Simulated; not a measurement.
## From three elastic constants to directional properties of ScF$_{3}$

These are results of an electronic-structure code, DFT LDA, scalar-relativistic, plane waves, PAW, not measurements. Settings: 420 eV plane-wave cutoff, Γ-centred 6×6×6 mesh, fixed occupations. No spin polarisation.

Equilibrium structure at this level:
```
Sc F
1.0
     3.97289    0.00000    0.00000
     0.00000    3.97289    0.00000
     0.00000    0.00000    3.97289
Sc F
1 3
Direct
  0.00000 0.00000 0.00000
  0.50000 0.00000 0.00000
  0.00000 0.50000 0.00000
  0.00000 0.00000 0.50000
```

With ions relaxed, on the cubic axes: C11 = 280.8, C12 = 19.4, C44 = 17.9 GPa. The density is 2.700 g/cm³.

Problem. Is the crystal stable against strain, and how anisotropic is it?

Solution. Born's conditions hold: C11 + 2C12 = 319.7, C11 − C12 = 261.4 and C44 = 17.9 GPa are all positive. B = (C11 + 2C12)/3 = 106.6 GPa. The two shear moduli are C44 and C′ = (C11 − C12)/2 = 130.7 GPa, so Zener's ratio is A = C44/C′ = 0.14: the shear C44 is the soft one, as in NaCl, KCl, the halide perovskites and the bcc metals V, Nb, Cr and Mo. The Cauchy pressure C12 − C44 is 1.6 GPa; it would vanish for pair forces between atoms on inversion centres at zero pressure, and here it is small.

Problem. Give the sound speeds along the three symmetry directions.

Solution. The Christoffel equation gives ρv² for each branch:
```
direction branch                    ρv²    GPa v (m/s)
    [100]              L                    C11  280.8    10199
    [100]         T (×2) C44   17.9     2573
    [110]              L   (C11 + C12 + 2C44)/2  168.0     7889
    [110]   T, u ∥ [001]                    C44   17.9     2573
    [110]  T, u ∥ [1-10]          (C11 − C12)/2  130.7     6957
    [111]              L  (C11 + 2C12 + 4C44)/3  130.4     6950
    [111]         T (×2) (C11 − C12 + C44)/3   93.1     5872
```

Problem. How does Young's modulus depend on direction?

Solution. Inverting gives S11 = 3.593, S12 = -0.233, S44 = 55.928 TPa⁻¹. Along a unit vector (l, m, n), 1/E = S11 − 2(S11 − S12 − S44/2)(l²m² + m²n² + n²l²), where the last bracket is 0, 1/4 and 1/3 for [100], [110] and [111]: E = 278, 64 and 51 GPa. With A < 1 the cube edge is stiffest. For a film on (001), the biaxial modulus is C11 + C12 − 2C12²/C11 = 298 GPa and the normal strain is −2C12/C11 = -0.14 times the in-plane one.

Wall time of the runs: LDA elastic-constant run (4 atoms), 14 s on one thread of Arm Neoverse V2; LDA phonon run, 58 s on one thread of Arm Neoverse V1. Launch command: `dft run input.yaml --threads 1 --pin off --max-ram 3072MiB --backend cpu --events-out ev --progress --plain --runs-dir out`. The times give a sense of scale, and aren't a controlled comparison. The hosts were shared with other jobs. The program was a development build.
